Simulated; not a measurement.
Runs of the program on SrTe. The structure is cubic, space group Pm-3m (No. 221). The conventional cell has a = 4.088 Å, b = 4.088 Å, c = 4.088 Å, α = 90.00°, β = 90.00°, γ = 90.00°. Te (site symmetry m-3m) is surrounded by 8 Sr at 3.54 Å. Sr (site symmetry m-3m) has 8 Te at 3.54 Å as nearest neighbours. The cell comes from a database or a generator and needn't be the stable form of this composition.

| task | level | potentials or basis | spin | k mesh | smearing | gap on the mesh (eV) | pressure (GPa) |
| --- | --- | --- | --- | --- | --- | --- | --- |
| single point | RPBE | all-electron LAPW, scalar-relativistic | off | 7 × 7 × 7 | gaussian 0.05 eV | 0.98 | 1.4 |
| single point | RPBE | all-electron LAPW, scalar-relativistic | off | 7 × 7 × 7 | gaussian 0.1 eV | 0.98 | 1.4 |
| single point | PBEsol+D3(BJ) | all-electron LAPW, relativistic spinors | SOC, no magnetisation | 5 × 5 × 5 | gaussian 0.05 eV | (a) | -3.7 |
| single point | RPBE | all-electron LAPW, scalar-relativistic | off | 7 × 7 × 7 | gaussian 0.02 eV | 0.98 | 1.4 |
| atomic charges | LDA | all-electron LAPW, scalar-relativistic | off | 7 × 7 × 7 | gaussian 0.05 eV | 0.76 | -3.2 |

Alike in all rows: cell as given; cutoff (eV) 120; basis error allowed 0.001 eV/atom.

Fill in the values left out.

(a) 1.09.

Caveats: an odd mesh through Γ misses points on the zone boundary, where band edges often lie; spin-orbit coupling is left out, which moves the levels of the heavy elements (some runs).

A k mesh can miss the band edges, and rows without SOC leave out spin-orbit coupling on Sr, Te.

Cost: 5 timed runs behind this (inputs of 2 atoms) needed 4.6 to 23 s of wall time each (median 5.8 s), on one thread of Intel Xeon at 2.7 GHz. For example: RPBE single point (3 runs), 4.6 to 6 s each; PBEsol+D3(BJ) single point with spin-orbit coupling, 23 s. Launch command: `dft run input.yaml --threads 1 --pin off --max-ram 3072MiB --backend cpu --events-out ev --progress --plain --runs-dir out`. Each time covers all that its run computed. The hosts were shared with other jobs. The program was a development build.
